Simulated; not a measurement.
**TiAs: opening a crack plane**

TiAs, P6_3/mmc, a = 3.604 Å, c = 6.078 Å. The structure is a Materials Project entry; whether it is the stable form wasn't checked. The program: PBEsol, PAW, 420 eV, Γ-centred 15×15×4 mesh on 8 atoms, Gaussian smearing 0.15 eV; no spin polarisation. One cut on (001) per cell of 8 atoms is opened rigidly by x, between planes of Ti and As that stand 1.52 Å apart; y is the energy per area (11.246 Å², 1 eV/Å² = 16.02 J/m²).

| x (Å) | y (J/m²) |
| --- | --- |
| 0.00 | 0.000 |
| 0.25 | ? |
| 0.50 | 0.863 |
| 0.75 | 1.593 |
| 1.00 | 2.312 |
| 1.50 | 3.482 |
| 2.00 | 4.233 |
| 3.00 | 4.895 |
| 4.50 | 5.098 |
| 6.00 | 5.123 |

Question: Fit the universal binding curve y = W[1 − (1 + x/l) e^(−x/l)] to the other rows, give the peak stress, and predict the missing value.

Answer: Least squares gives W = 5.16 J/m² and l = 0.654 Å. The stress dy/dx peaks at x = l with W/(e l) = 29.0 GPa, for rigid faces. At x = 0.25: x/l = 0.382, y = 0.293 J/m². The run gave 0.260 J/m², so the fit is 0.033 J/m² too high, within the rms miss on the fitted rows (0.040 J/m²).

Cost: 12 runs of about 14 core-minutes in all, on AMD EPYC 7B13 (Zen 3) (shared hosts).